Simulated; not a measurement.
**Ni3N: one candidate structure**

Aim: relax Ni3N from this start, structure listed in a database for this formula (P6_322, No. 182), and see where it ends.

Program: an electronic-structure code. Level of theory: DFT PBE, scalar-relativistic, plane waves, PAW. These are calculated values, not measurements.

## (1) The structure to begin with

It takes space group P6_322 (No. 182, hexagonal). Conventional cell: a = 4.580 Å, b = 4.580 Å, c = 4.229 Å, α = 90.00°, β = 90.00°, γ = 120.00°. Ni (site symmetry 2) is surrounded by 2 N at 1.87 Å. Around N (site symmetry 32) lie 6 Ni at 1.87 Å.

As a file:

```
Ni N
1.0
     4.57972    0.00000    0.00000
    -2.28986    3.96616    0.00000
     0.00000    0.00000    4.22891
Ni N
6 2
Cartesian
  -1.5393 2.6662 2.1145
  -0.7505 1.3000 0.0000
  1.5393 2.6662 0.0000
  3.0787 0.0000 2.1145
  0.7505 1.3000 2.1145
  1.5011 0.0000 0.0000
  2.2899 1.3221 3.1717
  0.0000 2.6441 1.0572
```

## (2) Probe: one point at the start

Input file input.yaml:

```yaml
crystal:
  lattice:
    - [4.5797245533, 0.0, 0.0]
    - [-2.2898622767, 3.9661578055, 0.0]
    - [0.0, 0.0, 4.22891415]
  atoms:
    - { symbol: Ni, position: [0.0, 0.6722354, 0.5], spin: 2.0 }
    - { symbol: Ni, position: [0.0, 0.3277646, 0.0], spin: 2.0 }
    - { symbol: Ni, position: [0.6722354, 0.6722354, 0.0], spin: 2.0 }
    - { symbol: Ni, position: [0.6722354, 0.0, 0.5], spin: 2.0 }
    - { symbol: Ni, position: [0.3277646, 0.3277646, 0.5], spin: 2.0 }
    - { symbol: Ni, position: [0.3277646, 0.0, 0.0], spin: 2.0 }
    - { symbol: "N", position: [0.66666667, 0.33333333, 0.75] }
    - { symbol: "N", position: [0.33333333, 0.66666667, 0.25] }
basis:
  ecutwfc: 420
kpoints:
  mp_grid: { grid: [6, 6, 4] }
hamiltonian:
  xc: pbe
scf:
  occupations: { method: gaussian, width: 0.1 }
  lower_state_search: "off"
output:
  forces: true
  stress: true
  eigenvalues: true
  populations: true
magnetization:
  spin_polarized: true
```

Launch:

```console
dft run input.yaml --threads 1 --pin off --max-ram 2560MiB --backend cpu --events-out ev --progress --plain --runs-dir out
```

Log, cut to the lines that bear on the results:

```text
[...]
SCF converged after 15 iterations
Magnetization: -0.0000 μB (59.0000 up, 59.0000 down)
Absolute magnetization: 0.0000 μB (∫|ρ↑−ρ↓|, with the PAW one-centre terms)
Spin contamination: 0.0000 ħ² per cell (⟨S²⟩ above its minimum at these occupations)
[...]
Free energy (F): -35805.914388 eV
[...]
E sigma→0 (E₀):  -35805.902301 eV
Entropy (-TS):   -0.024173 eV (-3.022 meV/atom)
Fermi energy:    17.750146 eV
[...]
--- Forces (eV/Å), atoms counted from 1 ---
  atom   1  Ni    -0.01098737     0.01903069    -0.00000000
  atom   2  Ni     0.01098737    -0.01903069    -0.00000000
  atom   3  Ni     0.01098737     0.01903069     0.00000000
  atom   4  Ni     0.02197475     0.00000000     0.00000000
  atom   5  Ni    -0.01098737    -0.01903069     0.00000000
  atom   6  Ni    -0.02197475    -0.00000000     0.00000000
  atom   7  N      0.00000000     0.00000000     0.00000000
  atom   8  N      0.00000000    -0.00000000     0.00000000
[...]
--- Stress (GPa, compression-positive) ---
        6.979174       0.000000      -0.000000
        0.000000       6.979174       0.000000
       -0.000000      -0.000000       7.393188
  P = ⅓ Tr σ = 7.1172 GPa (71.172 kbar)
--- Band table (eV; the first three rows and the last of 42) ---
[...]
--- Löwdin populations: 8 sites ---
  site symbol       q [e]    m [muB]
     0     Ni     17.5396    -0.0000
     1     Ni     17.5396    -0.0000
     2     Ni     17.5396    -0.0000
     3     Ni     17.5396    -0.0000
     4     Ni     17.5396    -0.0000
     5     Ni     17.5396    -0.0000
     6      N      5.7980    -0.0000
     7      N      5.7980    -0.0000
  spilling = 0.009883 (of n_electrons = 118.000000)
```

Wall time 22 s (1 thread of Intel Xeon 6975P-C (Granite Rapids), shared host); peak memory 0.48 GiB.

Site by site:

| atom | Löwdin electrons |
| --- | --- |
| Ni1 | 17.54 |
| Ni2 | 17.54 |
| Ni3 | 17.54 |
| Ni4 | 17.54 |
| Ni5 | 17.54 |
| Ni6 | 17.54 |
| N7 | 5.80 |
| N8 | 5.80 |

The Löwdin counts miss 1.17 of the 118 electrons, which the atomic orbitals do not span, so they are no charges.

From the probe: pressure 7.1 GPa, largest force 0.02 eV/Å, gap on this mesh none (metal). Stress or forces are large, so a loose relaxation on a coarse mesh comes first.

## (3) Coarse relaxation

Input file input.yaml:

```yaml
crystal:
  lattice:
    - [4.5797245533, 0.0, 0.0]
    - [-2.2898622767, 3.9661578055, 0.0]
    - [0.0, 0.0, 4.22891415]
  atoms:
    - { symbol: Ni, position: [0.0, 0.6722354, 0.5] }
    - { symbol: Ni, position: [0.0, 0.3277646, 0.0] }
    - { symbol: Ni, position: [0.6722354, 0.6722354, 0.0] }
    - { symbol: Ni, position: [0.6722354, 0.0, 0.5] }
    - { symbol: Ni, position: [0.3277646, 0.3277646, 0.5] }
    - { symbol: Ni, position: [0.3277646, 0.0, 0.0] }
    - { symbol: "N", position: [0.66666667, 0.33333333, 0.75] }
    - { symbol: "N", position: [0.33333333, 0.66666667, 0.25] }
basis:
  ecutwfc: 420
kpoints:
  mp_grid: { grid: [6, 6, 4] }
hamiltonian:
  xc: pbe
scf:
  occupations: { method: gaussian, width: 0.1 }
  lower_state_search: "off"
output:
  forces: true
  stress: true
  eigenvalues: true
relax:
  adjacent_minimum: "off"
  f_tol: 0.04
  max_steps: 70
  cell: { stress_tol: 0.4 }
```

Launch:

```console
dft run input.yaml --threads 1 --pin off --max-ram 2560MiB --backend cpu --events-out ev --progress --plain --runs-dir out
```

Log:

```text
Warning: RAYON_NUM_THREADS=1 ignored (pool sized by the plan → 1); use --threads N
Engine: dft, x86_64-unknown-linux-gnu
Pseudopotentials: kind: paw
Pseudopotential: Ni, paw, valence charge 18, recommended cutoff 420 eV (normal), Ni.paw
Pseudopotential: N, paw, valence charge 5, recommended cutoff 420 eV (normal), N.paw
Functional definition: PBE
  parameter kappa = 0.804
  parameter beta = 0.06672455060314922
  exchange = pbe_x(kappa = kappa, mu = beta*pi^2/3)
  correlation = pbe_c(beta = beta)
Crystal: 8 atoms, lattice volume = 76.814 Å³
Basis set: ecut = 420 eV, 1521 PW (Γ), exchange–correlation on 64×64×60 points (8 copies of the dense FFT grid, shifted against one another)
Bands: 71, of which v1, the nominal top of the filled ones, is band 59 counted from 1 (58 counted from 0)
Symmetry: 12 space group operations
Space group: P6322 (ITA 182), of the structure as read, at distance tolerance 4.3e-5 Å
k-points: 21 of 144 (time reversal used)
Non-local potential: Ni, projectors of the file, l = 0: 3, l = 1: 2, l = 2: 3, l = 3: 1
Non-local potential: N, projectors of the file, l = 0: 2, l = 1: 2, l = 2: 1
PAW form: soft (Blöchl's): semilocal exchange-correlation on the pseudo side does not see the compensation charge
PAW one-centre angular grid: Ni, 590 points (default); XC on 64 Gauss nodes
PAW one-centre angular grid: N, 110 points (default); XC on 64 Gauss nodes
Initial density: superposition of atomic densities (neutral atoms: chi_scale 0, normalization atom), corrected by the library's trained network
Initial wavefunctions: pseudopotential atomic-orbital guess
Functional: x = pbe(κ = 0.804, μ = 0.2195149727645171), c = pbe(β = 0.06672455060314922)
SCF iter   1: F=—  HF=-35805.929665 eV  |F-HF|=—  |Δ(HF+E_count)|=         —  Δρ=1.42e-2  dr2=4.19e-2  ethr=1.77e-3  ⟨swp⟩=5.3  Hψ=4447  notcnv=0  defer=32
preconditioner: auto → Kerker (q_TF=auto, 2.931 Å⁻¹)  [metal: Δε(μ)=0.027 eV  Ē_g=8.452 eV  σ=0.100 eV  W_gap=0.15  n_scr=26 (ndim 8)  ℏωp=35.4 eV  f_vac=0.000  D(μ)=4.71/eV (n_scr^D=46)]
SCF iter   2: F=—  HF=-35805.917527 eV  |F-HF|=—  |Δ(HF+E_count)|=   1.21e-2  Δρ=6.32e-3  dr2=1.10e-2  ethr=3.55e-5  ⟨swp⟩=2.7  Hψ=2692  notcnv=0  defer=34
SCF iter   3: F=—  HF=-35805.914544 eV  |F-HF|=—  |Δ(HF+E_count)|=   2.98e-3  Δρ=1.21e-3  dr2=7.74e-4  ethr=9.36e-6  ⟨swp⟩=2.0  Hψ=1740  notcnv=0  defer=34
SCF iter   4: F=—  HF=-35805.914485 eV  |F-HF|=—  |Δ(HF+E_count)|=   5.87e-5  Δρ=5.93e-4  dr2=1.54e-4  ethr=6.56e-7  ⟨swp⟩=2.2  Hψ=2424  notcnv=0  defer=34
SCF iter   5: F=—  HF=-35805.914438 eV  |F-HF|=—  |Δ(HF+E_count)|=   4.73e-5  Δρ=1.45e-4  dr2=1.24e-5  ethr=1.31e-7  ⟨swp⟩=2.3  Hψ=2293  notcnv=0  defer=34
SCF iter   6: F=—  HF=-35805.914388 eV  |F-HF|=—  |Δ(HF+E_count)|=   5.01e-5  Δρ=3.48e-5  dr2=6.18e-7  ethr=1.05e-8  ⟨swp⟩=2.1  Hψ=2057  notcnv=0  defer=34
SCF iter   7: F=-35805.914388 eV  HF=-35805.914388 eV  |F-HF|=3.91e-9  |Δ(HF+E_count)|=   6.76e-8  Δρ=8.08e-6  dr2=3.97e-8  ethr=8.47e-11  ⟨swp⟩=9.9  Hψ=7093  notcnv=0
SCF 1 converged in 7 iterations: F = -35805.914388 eV  dr2 = 3.97e-8
relax step   1: F+E_penalty+E_count = -35805.91438778 eV  Δ(F+E_penalty+E_count) = +0.000e0 eV  max|allowed force component| = 2.198e-2 eV/Å  Δτ_max = 0.0000 Å  P = +7.117 GPa  Ω = 76.814 Å³  (7 SCF iters, dr2 threshold 1.00e-7 eV, accepted)
Crystal: 8 atoms, lattice volume = 77.991 Å³
Basis set: ecut = 420 eV, 1533 PW (Γ), exchange–correlation on 64×64×60 points (8 copies of the dense FFT grid, shifted against one another)
Initial density: handed on by an earlier stage of this run
Initial wavefunctions: those handed on with the density
iter 1 solved again at ethr=3.14e-6 eV; its pass at ethr=3.10e-3 eV (dr2=3.70e-3 eV) is discarded
SCF iter   1: F=—  HF=-35805.951742 eV  |F-HF|=—  |Δ(HF+E_count)|=         —  Δρ=2.36e-3  dr2=3.64e-3  ethr=3.14e-6  ⟨swp⟩=2.0  Hψ=5997  notcnv=0
preconditioner: auto → Kerker (q_TF=auto, 2.923 Å⁻¹)  [metal: Δε(μ)=0.023 eV  Ē_g=8.328 eV  σ=0.100 eV  W_gap=0.13  n_scr=26 (ndim 8)  ℏωp=35.2 eV  f_vac=0.000  D(μ)=4.89/eV (n_scr^D=58)]
SCF iter   2: F=—  HF=-35805.951124 eV  |F-HF|=—  |Δ(HF+E_count)|=   6.18e-4  Δρ=1.10e-3  dr2=1.32e-3  ethr=3.08e-6  ⟨swp⟩=1.0  Hψ=1491  notcnv=0
SCF iter   3: F=—  HF=-35805.950755 eV  |F-HF|=—  |Δ(HF+E_count)|=   3.69e-4  Δρ=3.18e-4  dr2=1.82e-4  ethr=1.12e-6  ⟨swp⟩=2.6  Hψ=2212  notcnv=0
SCF iter   4: F=—  HF=-35805.950709 eV  |F-HF|=—  |Δ(HF+E_count)|=   4.52e-5  Δρ=2.31e-4  dr2=3.79e-5  ethr=1.54e-7  ⟨swp⟩=2.0  Hψ=2056  notcnv=0
SCF iter   5: F=—  HF=-35805.950701 eV  |F-HF|=—  |Δ(HF+E_count)|=   8.54e-6  Δρ=4.10e-5  dr2=1.17e-6  ethr=3.21e-8  ⟨swp⟩=2.0  Hψ=1959  notcnv=0
SCF iter   6: F=-35805.950701 eV  HF=-35805.950701 eV  |F-HF|=2.44e-8  |Δ(HF+E_count)|=   3.55e-8  Δρ=1.68e-5  dr2=1.40e-7  ethr=6.78e-10  ⟨swp⟩=6.2  Hψ=6371  notcnv=0
SCF 2 converged in 6 iterations: F = -35805.950701 eV  dr2 = 1.40e-7
relax step   2: F+E_penalty+E_count = -35805.95070090 eV  Δ(F+E_penalty+E_count) = -3.631e-2 eV  max|allowed force component| = 1.062e-2 eV/Å  Δτ_max = 0.0048 Å  P = +3.591 GPa  Ω = 77.991 Å³  energy of the carried Pulay correction = -2.437e-3 eV  (6 SCF iters, dr2 threshold 8.00e-7 eV, accepted)
Crystal: 8 atoms, lattice volume = 79.232 Å³
Basis set: ecut = 420 eV, 1557 PW (Γ), exchange–correlation on 64×64×60 points (8 copies of the dense FFT grid, shifted against one another)
iter 1 solved again at ethr=3.35e-6 eV; its pass at ethr=3.10e-3 eV (dr2=3.95e-3 eV) is discarded
SCF iter   1: F=—  HF=-35805.963776 eV  |F-HF|=—  |Δ(HF+E_count)|=         —  Δρ=2.44e-3  dr2=3.90e-3  ethr=3.35e-6  ⟨swp⟩=2.0  Hψ=6337  notcnv=0
preconditioner: auto → Kerker (q_TF=auto, 2.916 Å⁻¹)  [metal: Δε(μ)=0.025 eV  Ē_g=8.217 eV  σ=0.100 eV  W_gap=0.14  n_scr=26 (ndim 8)  ℏωp=34.9 eV  f_vac=0.000  D(μ)=4.96/eV (n_scr^D=58)]
SCF iter   2: F=—  HF=-35805.963130 eV  |F-HF|=—  |Δ(HF+E_count)|=   6.46e-4  Δρ=1.13e-3  dr2=1.41e-3  ethr=3.30e-6  ⟨swp⟩=1.0  Hψ=1491  notcnv=0
SCF iter   3: F=—  HF=-35805.962756 eV  |F-HF|=—  |Δ(HF+E_count)|=   3.74e-4  Δρ=3.37e-4  dr2=1.98e-4  ethr=1.20e-6  ⟨swp⟩=2.6  Hψ=2239  notcnv=0
SCF iter   4: F=—  HF=-35805.962691 eV  |F-HF|=—  |Δ(HF+E_count)|=   6.55e-5  Δρ=2.36e-4  dr2=4.20e-5  ethr=1.68e-7  ⟨swp⟩=2.0  Hψ=2053  notcnv=0
SCF iter   5: F=—  HF=-35805.962681 eV  |F-HF|=—  |Δ(HF+E_count)|=   9.47e-6  Δρ=4.19e-5  dr2=1.42e-6  ethr=3.56e-8  ⟨swp⟩=2.1  Hψ=2169  notcnv=0
SCF iter   6: F=-35805.962681 eV  HF=-35805.962681 eV  |F-HF|=2.43e-8  |Δ(HF+E_count)|=   9.09e-8  Δρ=1.75e-5  dr2=1.60e-7  ethr=6.78e-10  ⟨swp⟩=6.1  Hψ=6331  notcnv=0
SCF 3 converged in 6 iterations: F = -35805.962681 eV  dr2 = 1.60e-7
relax step   3: F+E_penalty+E_count = -35805.96268117 eV  Δ(F+E_penalty+E_count) = -1.198e-2 eV  max|allowed force component| = 6.801e-3 eV/Å  Δτ_max = 0.0049 Å  P = +0.176 GPa  Ω = 79.232 Å³  energy of the carried Pulay correction = -4.962e-3 eV  (6 SCF iters, dr2 threshold 8.00e-7 eV, accepted)
Initial wavefunctions: pseudopotential atomic-orbital guess (no wavefunctions were taken with the density)
iter 1 solved again at ethr=7.38e-8 eV; its pass at ethr=3.10e-3 eV (dr2=8.71e-5 eV) is discarded
SCF iter   1: F=—  HF=-35805.967782 eV  |F-HF|=—  |Δ(HF+E_count)|=         —  Δρ=5.50e-4  dr2=7.81e-6  ethr=7.38e-8  ⟨swp⟩=3.3  Hψ=9015  notcnv=0
preconditioner: auto → Kerker (q_TF=auto, 2.916 Å⁻¹)  [metal: Δε(μ)=0.021 eV  Ē_g=8.213 eV  σ=0.100 eV  W_gap=0.12  n_scr=26 (ndim 8)  ℏωp=34.9 eV  f_vac=0.000  D(μ)=4.98/eV (n_scr^D=58)]
SCF iter   2: F=—  HF=-35805.968251 eV  |F-HF|=—  |Δ(HF+E_count)|=   4.70e-4  Δρ=2.81e-4  dr2=2.07e-6  ethr=6.62e-9  ⟨swp⟩=1.4  Hψ=1630  notcnv=0
SCF iter   3: F=—  HF=-35805.968416 eV  |F-HF|=—  |Δ(HF+E_count)|=   1.65e-4  Δρ=2.06e-5  dr2=6.88e-8  ethr=1.75e-9  ⟨swp⟩=2.0  Hψ=1716  notcnv=0
SCF iter   4: F=—  HF=-35805.968416 eV  |F-HF|=—  |Δ(HF+E_count)|=   4.63e-7  Δρ=5.02e-6  dr2=1.49e-8  ethr=5.83e-11  ⟨swp⟩=2.2  Hψ=2810  notcnv=0
iter 5 did not close the SCF: its close was put off for the readings that it lacked (scf_convergence_deferred on its scf_iter line)
SCF iter   5: F=-35805.968416 eV  HF=-35805.968416 eV  |F-HF|=6.11e-10  |Δ(HF+E_count)|=   7.44e-9  Δρ=1.67e-6  dr2=2.32e-9  ethr=1.26e-11  ⟨swp⟩=2.5  Hψ=2294  notcnv=0
SCF iter   6: F=-35805.968416 eV  HF=-35805.968416 eV  |F-HF|=1.02e-10  |Δ(HF+E_count)|=  2.18e-11  Δρ=5.97e-7  dr2=3.69e-10  ethr=1.97e-12  ⟨swp⟩=2.7  Hψ=5067  notcnv=0
SCF 4 converged in 6 iterations: F = -35805.968416 eV  dr2 = 3.69e-10
relax step   4: F+E_penalty+E_count = -35805.96841648 eV  Δ(F+E_penalty+E_count) = -5.735e-3 eV  max|allowed force component| = 7.072e-3 eV/Å  Δτ_max = 0.0000 Å  P = +0.251 GPa  Ω = 79.232 Å³  stress off target by 3.87e-1 GPa  SCF on the basis re-selected at this cell (its energy is not comparable with the rows above)  (6 SCF iters)
basis re-selected at this cell: Δ(F+E_penalty+E_count) = -5.735e-3 eV, ΔP = +0.075 GPa vs the last step (what re-selecting the basis moved, of the pressure what is left beyond the Pulay correction that the steps carried, after the strain that the cell walked since its last selection, with what the two solves' SCF thresholds leave and, on support functions, any second-order correction that the steps lacked; it is no measure of the basis error at this ecutwfc). This SCF's stress stands 3.87e-1 GPa from its target on what of the cell is left free (relax.cell.stress_tol is 4.00e-1 GPa) and its largest allowed force component is 7.07e-3 eV/Å (relax.f_tol is 4.00e-2 eV/Å): within both
SCF converged after 6 iterations
Free energy (F): -35805.968416 eV
Harris-Foulkes:  -35805.968416 eV  (|F-HF|=1.02e-10)
Internal energy: -35805.943523 eV  (E = F + TS)
E sigma→0 (E₀):  -35805.955970 eV
Entropy (-TS):   -0.024893 eV (-3.112 meV/atom)
Fermi energy:    17.046824 eV
--- Per-component energies (eV) ---
  E_band       = -1781.945890
  E_kinetic    = 1956.114997
  E_local      = -22040.043724  (includes V_loc(G=0)·N_el)
  E_nonlocal   = 3927.070956
  E_hartree    = 9198.800790
  E_xc         = -626.325145
  E_vxc        = -805.625821  (∫ρ·V_xc dr)
  E_paw        = -10047.999098  (= ΣΔE_a)
  E_vpaw       = -3217.066718  (= ΣTr[D̂ρ^β])
  E_aug_tail   = 0.003083  (compensation charges beyond the density's cutoff)
  E_ewald      = -18173.565383
  E_smearing   = -0.024893  (= −TS)
  E_closure    = -0.000000  (closes the sum)
  Σ components = -35805.968416   (vs F -35805.968416, Δ=0.00e0)
--- Forces (eV/Å), atoms counted from 1 ---
  atom   1  Ni     0.00353588    -0.00612432     0.00000000
  atom   2  Ni    -0.00353588     0.00612432     0.00000000
  atom   3  Ni    -0.00353588    -0.00612432    -0.00000000
  atom   4  Ni    -0.00707176    -0.00000000     0.00000000
  atom   5  Ni     0.00353588     0.00612432     0.00000000
  atom   6  Ni     0.00707176     0.00000000     0.00000000
  atom   7  N      0.00000000     0.00000000     0.00000000
  atom   8  N     -0.00000000    -0.00000000    -0.00000000
  max |Σ_I F_I| component: 3.63e-17 eV/Å
--- Stress (GPa, compression-positive) ---
        0.183342      -0.000000       0.000000
        0.000000       0.183342      -0.000000
        0.000000      -0.000000       0.387244
  P = ⅓ Tr σ = 0.2513 GPa (2.513 kbar)
--- Band table (eV; the first three rows and the last of 21) ---
  k-point 0: bands = ["-86.2996", "-86.2838", "-86.2820", "-86.2820", "-86.2815", "-86.2815", "-47.2015", "-47.1419", "-47.1419", "-47.1355", "-47.1355", "-47.1251", "-46.5911", "-46.5549", "-46.5460", "-46.5460", "-46.5369", "-46.5369", "-46.4530", "-46.3975", "-46.3975", "-46.3897", "-46.3897", "-46.3687", "-0.5417", "0.6742", "9.2349", "9.9757", "9.9757", "10.0531", "10.0531", "10.8784", "11.1718", "13.6685", "13.6685", "13.8405", "13.9642", "14.0750", "14.0750", "14.4628", "14.8456", "14.9082", "14.9395", "14.9395", "15.0100", "15.0100", "15.2543", "15.2543", "15.4991", "15.4991", "15.9928", "16.0270", "16.0270", "16.2935", "16.2935", "16.3587", "16.8780", "16.8780", "17.4062", "17.7707", "17.7842", "17.7842", "18.1689", "18.4378", "22.3497", "22.3497", "22.6228", "23.9553", "24.7224", "24.7224", "27.3413"]
  k-point 1: bands = ["-86.2973", "-86.2861", "-86.2821", "-86.2818", "-86.2817", "-86.2814", "-47.1901", "-47.1605", "-47.1562", "-47.1360", "-47.1217", "-47.1171", "-46.5858", "-46.5602", "-46.5495", "-46.5440", "-46.5420", "-46.5347", "-46.4410", "-46.4088", "-46.4025", "-46.3814", "-46.3813", "-46.3765", "-0.3558", "0.5086", "9.2272", "9.6007", "9.6539", "10.0465", "10.4145", "10.4783", "12.1338", "13.7223", "13.8806", "13.9970", "14.1169", "14.1262", "14.1697", "14.4134", "14.5703", "14.5971", "14.7635", "14.7915", "14.8121", "15.0824", "15.4583", "15.5388", "15.5531", "15.7854", "15.8217", "15.9044", "16.0000", "16.0964", "16.2043", "16.2265", "16.6458", "17.1035", "17.1953", "17.3200", "17.6899", "18.1748", "18.3308", "19.2353", "21.1722", "22.7130", "22.8741", "23.3637", "23.7759", "24.2359", "26.9377"]
  k-point 2: bands = ["-86.2917", "-86.2917", "-86.2820", "-86.2820", "-86.2815", "-86.2815", "-47.1666", "-47.1666", "-47.1628", "-47.1628", "-47.1115", "-47.1115", "-46.5730", "-46.5730", "-46.5498", "-46.5498", "-46.5377", "-46.5377", "-46.4115", "-46.4115", "-46.4097", "-46.4097", "-46.3721", "-46.3721", "0.0863", "0.0863", "9.4216", "9.4216", "9.4797", "9.4797", "10.6356", "10.6356", "13.2363", "13.2363", "14.0648", "14.0648", "14.2621", "14.2621", "14.3471", "14.3471", "14.5455", "14.5455", "14.5748", "14.5748", "14.7961", "14.7961", "15.6358", "15.6358", "15.6503", "15.6503", "15.8738", "15.8738", "15.9591", "15.9591", "16.0931", "16.0931", "16.5748", "16.5748", "17.5233", "17.5233", "18.0222", "18.0222", "18.8537", "18.8537", "21.1466", "21.1466", "23.0354", "23.0354", "24.5224", "24.5224", "26.8165"]
  k-point 20: bands = ["-86.2854", "-86.2854", "-86.2852", "-86.2852", "-86.2847", "-86.2847", "-47.1814", "-47.1814", "-47.1317", "-47.1317", "-47.1274", "-47.1274", "-46.5758", "-46.5758", "-46.5436", "-46.5436", "-46.5389", "-46.5389", "-46.4247", "-46.4247", "-46.3900", "-46.3900", "-46.3814", "-46.3814", "0.1701", "0.1701", "9.2081", "9.2081", "9.6433", "9.6433", "10.4857", "10.4857", "13.4490", "13.4490", "13.5599", "13.5599", "14.0380", "14.0380", "14.0570", "14.0570", "14.3047", "14.3047", "15.1101", "15.1101", "15.3779", "15.3779", "15.4129", "15.4129", "15.7630", "15.7630", "15.7934", "15.7934", "15.9110", "15.9110", "16.2511", "16.2511", "16.4153", "16.4153", "16.5658", "16.5658", "18.1813", "18.1813", "19.6468", "19.6468", "21.0555", "21.0555", "22.5507", "22.5507", "27.0976", "27.0976", "27.3653"]
--- Relaxed structure (3 steps of the walk, 3 accepted, 1 SCFs on fresh bases) ---
  F+E_penalty+E_count = -35805.96841648 eV   max|allowed force component| = 7.072e-3 eV/Å   (the final SCF, on the basis selected at the relaxed cell)
  cell:  # Å, volume = 79.2318 Å³
    - [4.623567777590588, 2.9143918780011694e-11, -6.916385370517585e-35]
    - [-2.3117838888205333, 4.004127151498037, 9.447958118565579e-35]
    - [-6.386584961603891e-35, 6.386584961603891e-35, 4.2797098067303985]
  atoms:
    - { symbol: Ni, position: [-5.551115123125783e-17, 0.6701055391021206, 0.5] }
    - { symbol: Ni, position: [4.251779400004792e-71, 0.32989446089787944, 0.0] }
    - { symbol: Ni, position: [0.6701055391021206, 0.6701055391021203, 2.6727647100921956e-51] }
    - { symbol: Ni, position: [0.6701055391021206, -2.1887431814259106e-19, 0.5] }
    - { symbol: Ni, position: [0.32989446089787955, 0.32989446089787955, 0.5] }
    - { symbol: Ni, position: [0.3298944608978795, 1.1682178854436533e-19, 7.59032490797997e-36] }
    - { symbol: N, position: [0.6666666666666669, 0.33333333333333337, 0.75] }
    - { symbol: N, position: [0.3333333333333335, 0.6666666666666667, 0.25] }
```

It took 22 s on 1 thread of Intel Xeon 6975P-C (Granite Rapids), shared host; peak memory 0.44 GiB.

Relaxation path:

| step | E - E(step 1) (eV/cell) | largest force component (eV/Å) | pressure (GPa) | volume (Å³) |
| --- | --- | --- | --- | --- |
| 1 | 0.0000 | 0.0220 | 7.12 | 76.81 |
| 2 | -0.0363 | 0.0106 | 3.59 | 77.99 |
| 3 | -0.0483 | 0.0068 | 0.18 | 79.23 |
| 4 | -0.0540 | 0.0071 | 0.25 | 79.23 |

Step 1 is the start. Step 4 repeats the geometry before it on a plane-wave basis chosen anew for that cell, so its energy need not be comparable with the rows above.

|  | before | after | change |
| --- | --- | --- | --- |
| a (Å) | 4.580 | 4.624 | +1.0 % |
| b (Å) | 4.580 | 4.624 | +1.0 % |
| c (Å) | 4.229 | 4.280 | +1.2 % |
| volume (Å³/atom) | 9.60 | 9.90 | +3.1 % |
| shortest distance (Å) | 1.868 | 1.883 | +0.8 % |
| space group (0.01 Å) | P6_322 | P6_322 | same |

Forces and stress were held to the start's 12 operations: a distortion of lower symmetry was not tested.

(Part 1 of 2 ends here.)
